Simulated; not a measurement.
## Telling polymorphs of InHO2 apart by 17O

Method: Kohn–Sham DFT, PBE, plane waves and PAW, scalar-relativistic, 420 eV cutoff. Q(17O) = -25.58 mb, I = 5/2. The cells come from the Materials Project (computed, not necessarily observed phases), with the atoms as given. Spin–orbit coupling is left out.

Question: Rank the structures by their largest 17O |C_Q|, smallest first.
A. P2_13, 16 atoms in the cell run; O sites: (1) 1 H at 1.06 Å, 3 In at 2.28 Å; also 1 In at 3.33 Å. (2) 3 In at 2.19 Å; also 1 H at 1.46 Å.
B. Pa-3, 16 atoms in the cell run; O site: 1 H at 1.21 Å, 3 In at 2.23 Å

Answer: B (0.962 MHz), A (3.31 MHz).

Cost: of two timed runs behind this, the shorter took 8 s of wall time and the longer 9.6 s, on one thread of AMD EPYC 7R13 (Zen 3) or Intel Xeon Platinum 8488C (Sapphire Rapids). Shared hosts; development build.
